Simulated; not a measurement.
## YPO4, one structure, two calculations

Cell: a COD entry whose atoms were relaxed with PBE, the cell held.

Space group I4_1/amd:1 (No. 141); a = 6.8947, c = 6.0276 Å.

| site | Wyckoff | site symmetry | x | y | z |
| --- | --- | --- | --- | --- | --- |
| Y | 4a | -4m2 | 0.0000 | 0.5000 | 0.2500 |
| P | 4b | -4m2 | 0.0000 | 0.0000 | 0.5000 |
| O | 16h | .m. | 0.5000 | 0.3242 | 0.8396 |

One atom of each set is listed; the run and its k-mesh use a cell of 12 atoms with edges of 5.73, 5.73, 5.73 Å.

First run. The numbers come from a DFT calculation (PBE, plane waves and PAW, scalar-relativistic, 420 eV cutoff, Γ-centred 5×5×5 k-points, Fermi–Dirac smearing 0.02 eV).

```csv
site,V_zz (10²¹ V/m²),η
Y,-2.47,0.00
P,-0.68,0.00
O,9.11,0.18
```

Second run. The same atoms and settings, except that the functional is r2SCAN and the cutoff is 500 eV.

(1) Given the first result, estimate the second.

Results:

(1) 

```json
{"site": "Y", "V_zz": "-2.30", "η": "0.00", "change of V_zz": "+0.17"}
{"site": "P", "V_zz": "-0.87", "η": "0.00", "change of V_zz": "-0.19"}
{"site": "O", "V_zz": "9.28", "η": "0.14", "change of V_zz": "+0.17"}
```

The largest change of V_zz is on P, from -0.68 to -0.87. In per cent, |V_zz| changes by -7 on Y, +28 on P, +2 on O (all sites that start above 0.5).

Without spin–orbit coupling (the program notes it for Y) the gradients can shift by some per cent, and by up to a factor of two, as the program warns.
For the second run: The largest force is 0.6 eV/Å, so the atoms aren't at the calculated equilibrium and relaxing them would move these values.

Cost: of two timed runs behind this (inputs of 12 atoms), the shorter took 27 s of wall time and the longer 33 s, on one thread of Arm Neoverse V1. Launch command: `dft run input.yaml --threads 1 --pin off --max-ram 2560MiB --backend cpu --events-out ev --progress --plain --runs-dir out`. The hosts were shared, and the program was a development build.
